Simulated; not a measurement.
TlNi2S2:

```
Tl Ni S
1.0
    -1.89600    1.89600    6.38500
     1.89600   -1.89600    6.38500
     1.89600    1.89600   -6.38500
Tl Ni S
1 2 2
Direct
  0.00000 0.00000 0.00000
  0.25000 0.75000 0.50000
  0.75000 0.25000 0.50000
  0.64000 0.64000 0.00000
  0.36000 0.36000 0.00000
```

Base run:

| Property | Result |
| --- | --- |
| Program | unnamed code |
| Functional | LDA |
| Potentials or basis | built-in PAW |
| Cutoff | 420 eV (not typed: the program's choice for these potentials) |
| k mesh | 10 × 10 × 10 |
| Occupations | fermi-dirac, width 0.05 eV |
| Spin | collinear spin, ferromagnetic start |
| Starting moments | [0.0, 1.0, 1.0, 0.0, 0.0] μB |

Its results: band gap on the k mesh none (metal or under the smearing width); pressure -12.2 GPa; net moment 0.00 μB per cell; largest force 2.181 eV/Å.

Q: The run is repeated on the same cell with these changes: functional from LDA to PBE. What comes out?

A: Band gap on the k mesh none (metal or under the smearing width); pressure -3.7 GPa; net moment 1.67 μB per cell; site moments Tl +0.01; Ni +0.66; S +0.12 μB; largest force 1.534 eV/Å.

PBE binds less tightly than LDA, so the same cell stands under more pressure.

Caveats: spin-orbit coupling is left out, which moves the levels of the heavy elements; forces of over 1 eV/Å show positions far from the minimum, so gaps and moduli don't describe the material at rest; the PAW data sets come from PBE, with cores solved anew for the run's functional, which leaves a small shift of forces and pressure (some runs); the starting moments weren't kept (some runs).

Wall times with 5 atoms in the input: PBE band structure, 38 s; LDA band structure, 46 s. They ran on 2 threads of Intel Xeon Platinum 8488C (Sapphire Rapids). Launch command: `dft run input.yaml --threads 2 --pin off --max-ram 5632MiB --backend cpu --events-out ev --progress --plain --runs-dir out`. This isn't a like-for-like benchmark. The hosts were shared with other jobs. The program was a development build.
